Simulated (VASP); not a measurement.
# K (P-1) in VASP: reference runs

How does K come out in PBE? The cell is run as given.

Everything below comes from runs of VASP 6.6.1. Logs are shortened: lines on timing, memory, paths and dates and some standing lists are left out, and cuts for length are marked.

## (1) The cell of the first run

The typed cell holds 2 atoms: a = 4.310 Å, b = 6.096 Å, c = 6.096 Å, α = 90.00°, β = 90.00°, γ = 90.00°.

This isn't the form of K at room conditions, which is bcc.

## (2) Single point, PBE (a zone-boundary wave of random shape, sigma 0.4 Å)

INCAR reads:

```
SYSTEM = K
PREC = Accurate
ENCUT = 520
EDIFF = 1E-7
ISMEAR = -1
SIGMA = 0.05
LREAL = .FALSE.
LASPH = .TRUE.
NELM = 100
ALGO = Normal
ISIF = 2
LWAVE = .FALSE.
LCHARG = .FALSE.
GGA = PE
NBANDS = 16
```

KPOINTS reads:

```
regular mesh
0
G
  6 5 5
  0 0 0
```

POSCAR reads:

```
K
1.0
   -4.3104394900      0.0000000000      0.0000000000
    0.0000000000      4.3104394900      4.3104394900
    0.0000000000      4.3104394900     -4.3104394900
K
2
Direct
    0.0663520100      0.8400909300      0.0054164400
    0.9336479900      0.6599090700      0.4945835600
```

Potentials or basis: VASP PAW PBE potentials, release 64 (K_sv).

Started as:

```bash
cat potpaw_PBE.64/K_sv/POTCAR > POTCAR
mpirun -np 1 vasp_std > vasp.out
```

OUTCAR:

```text
SYSTEM = K
   PREC = Accurate
   ENCUT = 520
   EDIFF = 1E-7
   ISMEAR = -1
   LREAL = .FALSE.
   LASPH = .TRUE.
   NELM = 100
   ISIF = 2
   GGA = PE

 ion  position               nearest neighbor table
   1  0.066  0.840  0.005-   2 3.23   2 3.35
   2  0.934  0.660  0.495-   1 3.23   1 3.35

  LATTYP: Found a simple tetragonal cell.
 ALAT       =     6.0958819865
 C/A-ratio  =     0.7071067812

  Lattice vectors:

 A1 = (   0.0000000000,   4.3104394900,   4.3104394900)
 A2 = (   0.0000000000,   4.3104394900,  -4.3104394900)
 A3 = (  -4.3104394900,   0.0000000000,   0.0000000000)

Analysis of symmetry for initial positions (statically):
=====================================================================
 Subroutine PRICEL returns:
 Original cell was already a primitive cell.

 Routine SETGRP: Setting up the symmetry group for a
 simple tetragonal supercell.

 Subroutine GETGRP returns: Found  2 space group operations
 (whereof  1 operations were pure point group operations)
 out of a pool of 16 trial point group operations.

The static configuration has the point symmetry C_1 .
 The point group associated with its full space group is S_2 .

Analysis of symmetry for dynamics (positions and initial velocities):
=====================================================================
 Subroutine PRICEL returns:
 Original cell was already a primitive cell.

 Routine SETGRP: Setting up the symmetry group for a
 simple tetragonal supercell.

 Subroutine GETGRP returns: Found  2 space group operations
 (whereof  1 operations were pure point group operations)
 out of a pool of 16 trial point group operations.

The dynamic configuration has the point symmetry C_1 .
 The point group associated with its full space group is S_2 .

 Subroutine INISYM returns: Found  2 space group operations
 (whereof  1 operations are pure point group operations),
 and found     1 'primitive' translations

----------------------------------------------------------------------------------------

                                     Primitive cell

  volume of cell :     160.1750

  direct lattice vectors                    reciprocal lattice vectors
    -4.310439490  0.000000000  0.000000000    -0.231994905  0.000000000  0.000000000
     0.000000000  4.310439490  4.310439490     0.000000000  0.115997453  0.115997453
     0.000000000  4.310439490 -4.310439490     0.000000000  0.115997453 -0.115997453

  length of vectors
     4.310439490  6.095881987  6.095881987     0.231994905  0.164045171  0.164045171

  position of ions in fractional coordinates (direct lattice)
     0.066352010  0.840090930  0.005416440
     0.933647990  0.659909070  0.494583560

  ion indices of the primitive-cell ions
   primitive index   ion index
                 1           1
                 2           2

----------------------------------------------------------------------------------------

 KPOINTS: regular mesh

Automatic generation of k-mesh.
 Grid dimensions read from file:
 generate k-points for:    6    5    5

 Generating k-lattice:

  Cartesian coordinates                     Fractional coordinates (reciprocal lattice)
    -0.038665818  0.000000000  0.000000000     0.166666667  0.000000000  0.000000000
     0.000000000  0.023199491  0.023199491     0.000000000  0.200000000  0.000000000
     0.000000000  0.023199491 -0.023199491     0.000000000  0.000000000  0.200000000

  Length of vectors
     0.038665818  0.032809034  0.032809034

  Shift w.r.t. Gamma in fractional coordinates (k-lattice)
     0.000000000  0.000000000  0.000000000

 Subroutine IBZKPT returns following result:
 ===========================================

 Found     76 irreducible k-points:

 Following reciprocal coordinates:
            Coordinates               Weight
  0.000000  0.000000  0.000000      1.000000
  0.166667  0.000000  0.000000      2.000000
  0.333333  0.000000  0.000000      2.000000
  0.500000  0.000000  0.000000      1.000000
  0.000000  0.200000  0.000000      2.000000
  0.000000  0.000000  0.200000      2.000000
[... 16 lines left out ...]
  0.333333  0.400000  0.000000      2.000000
  0.333333  0.000000  0.400000      2.000000
 [... further k-points ...]
   k-points           NKPTS =     76   k-points in BZ     NKDIM =     76   number of bands    NBANDS=     16
   number of dos      NEDOS =    301   number of ions     NIONS =      2
   total plane-waves  NPLWV =  73728
   dimension x,y,z NGX =    32 NGY =   48 NGZ =   48
   dimension x,y,z NGXF=    64 NGYF=   96 NGZF=   96
   ions per type =               2
   NGX,Y,Z   is equivalent  to a cutoff of  12.34, 13.09, 13.09 a.u.
   NGXF,Y,Z  is equivalent  to a cutoff of  24.68, 26.18, 26.18 a.u.
 SYSTEM =  K
   PREC   = accura    normal or accurate (medium, high low for compatibility)
   ISTART =      0    job   : 0-new  1-cont  2-samecut
   ICHARG =      2    charge: 1-file 2-atom 10-const
   ISPIN  =      1    spin polarized calculation?
   LNONCOLLINEAR =      F non collinear calculations
   LSORBIT =      F    spin-orbit coupling
   LASPH  =      T    aspherical Exc in radial PAW
   ENCUT  =  520.0 eV  38.22 Ry    6.18 a.u.   8.01 11.33 11.33*2*pi/ulx,y,z
   NELM   =    100;   NELMIN=  2; NELMDL= -5     # of ELM steps
   EDIFF  = 0.1E-06   stopping-criterion for ELM
   LREAL  =      F    real-space projection
   EDIFFG = 0.1E-05   stopping-criterion for IOM
   NSW    =      0    number of steps for IOM
   IBRION =     -1    ionic relax: 0-MD 1-quasi-New 2-CG
   NFREE  =      0    steps in history (QN), initial steepest desc. (CG)
   ISIF   =      2    stress and relaxation
   ISYM   =      2    0-nonsym 1-usesym 2-fastsym
   POTIM  = 0.5000    time-step for ionic-motion
   TEBEG  =    0.0;   TEEND  =   0.0 temperature during run
   PSTRESS=    0.0 pullay stress
   NELECT =      18.0000    total number of electrons
   NUPDOWN=      -1.0000    fix difference up-down
   EMIN   =  10.00;   EMAX   =-10.00  energy-range for DOS
   EFERMI =   0.00;   METHOD = LEGACY
   ISMEAR =    -1;   SIGMA  =   0.05  broadening in eV -4-tet -1-fermi 0-gaus
   EFERMI_NEDOS =   21; number of points for ismear=-14 and -15
   IALGO  =     38    algorithm
   IMIX   =      4    mixing-type and parameters
     AMIX     =   0.40;   BMIX     =  1.00
     AMIX_MAG =   1.60;   BMIX_MAG =  1.00
  volume/ion in A,a.u.               =      80.09       540.46
  Fermi-wavevector in a.u.,A,eV,Ry     =   0.790013  1.492908  8.491671  0.624120
  Thomas-Fermi vector in A             =   1.895269
   LORBIT       =      0    0 simple, 1 ext, 2 COOP (PROOUT), +10 PAW based schemes
   GGA     = PE    functional components
   LHFCALC =     F    Hartree Fock is set to
   AEXX    =    0.0000 exact exchange contribution
   IVDW    =     0    specifies the selected vdW correction
   LEPSILON=     F    determine dielectric tensor
   LRPA    =     F    only Hartree local field effects (RPA)
 non-spin polarized calculation
  energy-cutoff  :      520.00
  volume of cell :      160.17
 maximum number of plane-waves:      4338
   NGX = 17   NGY = 23   NGZ = 23

 number of electron      17.9999999 magnetization

 Free energy of the ion-electron system (eV)
  ---------------------------------------------------
  ext. energy  EPLUGINS =         0.00000000
  ---------------------------------------------------
  free energy    TOTEN  =        -1.24744093 eV

  energy without entropy =       -1.23566519  energy(sigma->0) =       -1.24155306

 E-fermi :  -0.2080     XC(G=0):  -5.3547

 val. band max:       -0.3123195730   @ k =   0.1667  -0.4000   0.0000
 cond. band min:      -0.1829227077   @ k =   0.1667  -0.4000  -0.2000
 fundamental gap:      0.1293968652
 Fermi energy:        -0.2079919495

 k-point     1 :       0.0000    0.0000    0.0000
  band No.  band energies     occupation
      1     -32.9815      2.00000
      2     -32.8840      2.00000
      3     -16.8573      2.00000
      4     -16.3975      2.00000
      5     -16.3973      2.00000
      6     -16.3561      2.00000
[... 8 lines left out ...]
     15       2.9861      0.00000
     16       4.0323      0.00000

 k-point     2 :       0.1667    0.0000    0.0000
  band No.  band energies     occupation
      1     -32.9803      2.00000
      2     -32.8831      2.00000
      3     -16.8536      2.00000
      4     -16.4018      2.00000
      5     -16.3981      2.00000
      6     -16.3736      2.00000
[... 8 lines left out ...]
     15       3.0943      0.00000
     16       3.8935      0.00000

 k-point     3 :       0.3333    0.0000    0.0000
  band No.  band energies     occupation
      1     -32.9780      2.00000
      2     -32.8814      2.00000
      3     -16.8461      2.00000
      4     -16.4362      2.00000
      5     -16.4031      2.00000
      6     -16.3816      2.00000
[... 8 lines left out ...]
     15       3.3882      0.00000
     16       3.8023      0.00000

 k-point     4 :       0.5000    0.0000    0.0000
  band No.  band energies     occupation
      1     -32.9768      2.00000
      2     -32.8806      2.00000
      3     -16.8423      2.00000
      4     -16.4580      2.00000
      5     -16.4080      2.00000
      6     -16.3805      2.00000
[... 8 lines left out ...]
     15       3.2244      0.00000
     16       3.7371      0.00000
[... 324 lines left out ...]
 k-point    22 :       0.1667    0.0000   -0.4000
  band No.  band energies     occupation
      1     -32.9494      2.00000
      2     -32.9146      2.00000
      3     -16.7054      2.00000
      4     -16.5473      2.00000
      5     -16.3648      2.00000
      6     -16.3283      2.00000
[... 8 lines left out ...]
     15       3.0775      0.00000
     16       3.2634      0.00000

 k-point    23 :       0.3333    0.4000    0.0000
  band No.  band energies     occupation
      1     -32.9779      2.00000
      2     -32.8814      2.00000
      3     -16.8456      2.00000
      4     -16.4363      2.00000
      5     -16.4032      2.00000
      6     -16.3839      2.00000
[... 8 lines left out ...]
     15       3.2648      0.00000
     16       3.5948      0.00000

 k-point    24 :       0.3333    0.0000    0.4000
  band No.  band energies     occupation
      1     -32.9473      2.00000
      2     -32.9127      2.00000
      3     -16.7029      2.00000
      4     -16.5484      2.00000
      5     -16.3968      2.00000
      6     -16.3571      2.00000
[... 8 lines left out ...]
     15       2.8576      0.00000
     16       3.1943      0.00000

 [... further k-points ...]
[... 5 lines left out ...]
  --------------------------------------------------------------------------------------
  -------------------------------------------------------------------------------------
  Total        0.1739669      1.3042477      1.5519524     -0.1227175     -1.8052252     -0.1883153
  in kB        1.7401339     13.0459587     15.5236669     -1.2275024    -18.0570713     -1.8836555
  external PRESSURE =      10.1032532 kB  Pullay stress =       0.0000000 kB

 VOLUME and BASIS-vectors are now :
 -----------------------------------------------------------------------------
  energy-cutoff  :      520.00
  volume of cell :      160.17
      direct lattice vectors                 reciprocal lattice vectors
    -4.310439490  0.000000000  0.000000000    -0.231994905  0.000000000  0.000000000
     0.000000000  4.310439490  4.310439490     0.000000000  0.115997453  0.115997453
     0.000000000  4.310439490 -4.310439490     0.000000000  0.115997453 -0.115997453

 POSITION                                       TOTAL-FORCE (eV/Angst)
 -----------------------------------------------------------------------------------
     -0.28601      3.64451      3.59781        -0.216093      0.282260      0.447025
     -4.02443      4.97637      0.71263         0.216093     -0.282260     -0.447025
 -----------------------------------------------------------------------------------
    total drift:                                0.000000     -0.000000      0.000000

  FREE ENERGIE OF THE ION-ELECTRON SYSTEM (eV)
  ---------------------------------------------------
  free  energy   TOTEN  =        -1.2474409318 eV

  energy  without entropy=       -1.2356651911  energy(sigma->0) =       -1.24155306
```

Run time: 2.3 min. Hardware: 1 thread of Intel Xeon Platinum 8375C at 2.90GHz (Ice Lake), shared host; peak memory 0.34 GiB.

Results:

* Free energy: -1.2474 eV
* Pressure: 1.0 GPa
* Largest force: 0.571 eV/Å
* Band gap on the k mesh: none (metal or under the smearing width)

Forces on the atoms (eV/Å):
```
K   -0.216  0.282  0.447
K    0.216 -0.282 -0.447
```

Levels at points of the mesh, in eV from the Fermi level:
| k point | band 7 | band 8 | band 9 | band 10 | band 11 | band 12 |
| --- | --- | --- | --- | --- | --- | --- |
| (0.00, 0.00, 0.00) | -16.07 | -15.97 | -2.10 | 1.42 | 1.62 | 1.98 |
| (0.50, 0.00, 0.00) | -16.12 | -15.97 | 0.03 | 0.06 | 1.52 | 2.36 |
